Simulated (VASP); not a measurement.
MnH2O2 (Pyrochroite):

```xyz
5
Lattice="3.2500 0.0000 0.0000 -1.6250 2.8146 0.0000 0.0000 0.0000 4.4800" Properties=species:S:1:pos:R:3 pbc="T T T"
Mn    0.0000    0.0000    0.0000
O     1.6250    0.9382    3.4675
O     0.0000    1.8764    1.0125
H     1.6250    0.9382    2.4819
H     0.0000    1.8764    1.9981
```

- Program: VASP 6.6.1
- Task: single point
- Functional: PBE
- Potentials or basis: VASP PAW PBE potentials, release 64 (Mn_pv, O, H)
- Cutoff: 900 eV
- k mesh: 8 × 8 × 5
- Occupations: gaussian, width 0.02 eV
- Spin: collinear spin, ferromagnetic start
- Starting moments: [4.0, 0.0, 0.0, 0.0, 0.0] μB

On this cell: pressure 11.4 GPa; largest force 1.278 eV/Å; net moment 5.00 μB per cell; site moments Mn +4.48; O +0.10; H +0.01 μB; band gap on the k mesh 0.31 eV, indirect (least direct gap 0.47 eV).

The same run follows on a disturbed copy (grid = ENCUT=900 k=8x8x5 ISMEAR=0 SIGMA=0.02 PREC=Accurate EDIFF=1e-08 LREAL=False ADDGRID=False LASPH=True; atoms moved at random, drawn with an rms of 0.1 Å):

```
Mn O H
1.0
     3.25000    0.00000    0.00000
    -1.62500    2.81458    0.00000
     0.00000    0.00000    4.48000
Mn O H
1 2 2
Cartesian
  0.0963 0.0135 0.0328
  1.6759 0.8415 3.4935
  -0.0019 1.8486 0.9977
  1.5891 0.8496 2.5129
  -0.0426 1.8179 2.0235
```

**Question.** What changes?

**Answer.** The energy moves by +28.9 meV/atom; pressure 11.4 GPa; largest force 3.141 eV/Å; net moment 5.00 μB per cell; site moments Mn +4.47; O +0.10; H +0.01 μB; band gap on the k mesh 0.06 eV, indirect (least direct gap 0.22 eV).

Forces on the atoms (eV/Å):
```
Mn  -0.645 -0.460 -0.185
O    0.143  0.354 -1.440
O    0.278  0.003  3.128
H    0.121  0.032  0.334
H    0.103  0.071 -1.838
```

Stress tensor (GPa, compression positive):
```
15.53 -0.64  0.44
-0.64 14.69 -0.71
 0.44 -0.71  4.12
```

Caveats: an odd mesh through Γ misses points on the zone boundary, where band edges often lie; a cell with one magnetic atom can't hold antiferromagnetic order, which such compounds often take; forces of over 1 eV/Å show positions far from the minimum, so gaps and moduli don't describe the material at rest (some runs).

Run times: of two timed runs behind this (PBE single point; inputs of 5 atoms), the shorter needed 1.9 min of wall time and the longer 5.3 min, on one MPI rank of Intel Xeon 6975P-C (Granite Rapids). Launch command: `mpirun -np 1 vasp_std > vasp.out`. The hosts were shared, so the times are rough.
